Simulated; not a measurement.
**HfTe2 under changes of volume**

One of the cells (32.358 Å³/atom); the others are scaled copies at fixed shape and fractional positions:

```
Hf Te
1.0
     3.99240    0.00000    0.00000
    -1.99620    3.45752    0.00000
     0.00000    0.00000    7.03236
Hf Te
1 2
Direct
  0.00000 0.00000 0.00000
  0.66667 0.33333 0.75270
  0.33333 0.66667 0.24730
```

The cell is a database's computed one.

| Property | Result |
| --- | --- |
| Program | unnamed code |
| Functional | LDA |
| Potentials or basis | JTH PAW LDA |
| Cutoff | 1230 eV |
| Density cutoff | 6150 eV |
| k mesh | 8 × 8 × 4 |
| Occupations | fermi-dirac, width 0.05 eV |
| Spin | no spin polarisation |

```tsv
volume (Å³/atom)	energy over the lowest point (meV/atom)	pressure (GPa)	largest force (eV/Å)
30.416	0.00	0.0	0.435
31.063	2.93	-1.4	0.196
31.711	11.13	-2.7	0.025
32.358	24.10	-3.8	0.230
33.005	41.36	-4.8	0.421
33.652	62.44	-5.7	0.598
34.299	?	?	?
```

Q: What does the run at 34.299 Å³/atom give?

A: Energy over the lowest point 86.95 meV/atom; pressure -6.4 GPa; largest force 0.764 eV/Å.

Worked out: A Birch-Murnaghan fit of order 3 (a polynomial in V^(-2/3)) to the other rows has its minimum at 30.41 Å³/atom, just outside them, with B0 = V·E''(V) = 68 GPa and B' = 4.0 at fixed shape and positions, which overstates the stiffness. It gives 87.00 meV/atom at 34.299 Å³/atom, against the run's 86.95, and -dE/dV = -6.5 GPa, against -6.4.

Energies are extrapolated to zero smearing.

Cost: 7 timed runs behind this (LDA single point; inputs of 3 atoms) took 6.5 to 8.7 s of wall time each (median 6.9 s), on 2 threads of Arm Neoverse V2. Launch command: `dft run input.yaml --threads 2 --pin off --max-ram 5120MiB --backend cpu --events-out ev --progress --plain --runs-dir out`. The hosts were shared, and the program was a development build.
